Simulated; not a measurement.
# SiTe2 (P-3m1): equation of state

How stiff is SiTe2 in PBEsol, and what volume does it want? The cell is scaled to several volumes.

All numbers are computed with an electronic-structure code; they aren't measurements. Logs are shortened: lines on timing, memory, paths and dates and some standing lists are left out, and cuts for length are marked.

## (1) Starting point

It takes space group P-3m1 (No. 164, trigonal). The conventional cell has a = 3.800 Å, b = 3.800 Å, c = 7.079 Å, α = 90.00°, β = 90.00°, γ = 120.00°. Te (site symmetry 3m) has 3 Si at 2.72 Å as nearest neighbours. Si (site symmetry -3m) has 6 Te at 2.72 Å as nearest neighbours.

The cell comes from a database or a generator and needn't be the stable form of this composition.

## (2) Equation of state, PBEsol

Potentials or basis: all-electron LAPW, scalar-relativistic.

This step only gathers the single runs of the series.

What came out:

- Equilibrium volume: 28.69 Å³/atom
- Bulk modulus at fixed shape and positions: 58 GPa
- Pressure derivative of the bulk modulus: 4.6

Energy against volume, from the lowest point:
| volume (Å³/atom) | energy (meV/atom) |
| --- | --- |
| 27.745 | 5.62 |
| 28.336 | 0.46 |
| 28.926 | 0.00 |
| 29.516 | 3.74 |
| 30.107 | 11.20 |
| 30.697 | 22.03 |
| 31.287 | 35.80 |

Caveat: the cell was scaled at fixed shape and fractional positions, which overstates the stiffness of a crystal with free parameters, most of all of layers and chains; this functional lacks dispersion, which binds the layers, so the pressure and a relaxed spacing across them are unreliable.

Time and hardware: the PBEsol equation of state behind this (3 atoms in its input) took 48 s on 2 threads of Arm Neoverse V2. The host was shared, so the time is rough. The program was a development build.
